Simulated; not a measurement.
# CsCaF3: band structure with PBEsol

CsCaF3:

```
Cs Ca F
1.0
     4.52053    0.00000    0.00000
     0.00000    4.52053    0.00000
     0.00000    0.00000    4.52053
Cs Ca F
1 1 3
Direct
  0.00000 0.00000 0.00000
  0.50000 0.50000 0.50000
  0.50000 0.50000 0.00000
  0.50000 0.00000 0.50000
  0.00000 0.50000 0.50000
```

The cell comes from a database or a generator and needn't be the stable form of this composition.

| Quantity | Value |
| --- | --- |
| Program | unnamed code |
| Task | band structure |
| Functional | PBEsol |
| Potentials or basis | built-in PAW |
| Cutoff | 420 eV (not typed: the program's choice for these potentials) |
| k mesh | 6 × 6 × 6 |
| Occupations | fermi-dirac, width 0.05 eV |
| Spin | no spin polarisation |
| Path | [["G", "X", "M", "G", "R", "X"], ["M", "R"]] |
| Points for each segment of the path | 14 |

The pressure is -0.9 GPa and the band gap on the k mesh is 6.98 eV, indirect (least direct gap 7.01 eV). The band gap along the path is 6.98 eV, indirect (least direct gap 7.01 eV).

Levels at the corners of the path, in eV from the valence-band top:
```tsv
point	band 18	band 19	band 20	band 21	band 22	band 23
Γ	-0.03	-0.03	-0.03	6.98	8.07	8.07
X	-0.39	-0.25	-0.25	8.63	8.93	9.05
M	-0.18	-0.18	-0.01	8.69	9.06	9.06
Γ	-0.03	-0.03	-0.03	6.98	8.07	8.07
R	0.00	0.00	0.00	8.86	8.86	8.86
X	-0.39	-0.25	-0.25	8.63	8.93	9.05
M	-0.18	-0.18	-0.01	8.69	9.06	9.06
R	0.00	0.00	0.00	8.86	8.86	8.86
```

Run time: 1.4 s on 2 threads of AMD EPYC 9R45 96-Core Processor (Zen 5) (shared host), peak memory 0.48 GiB.

Caveat: the pressure holds a Pulay correction of +0.4 GPa for the finite cutoff; spin-orbit coupling is left out, which moves the levels of the heavy elements; the PAW data sets come from PBE, with cores solved anew for the run's functional, which leaves a small shift of forces and pressure.
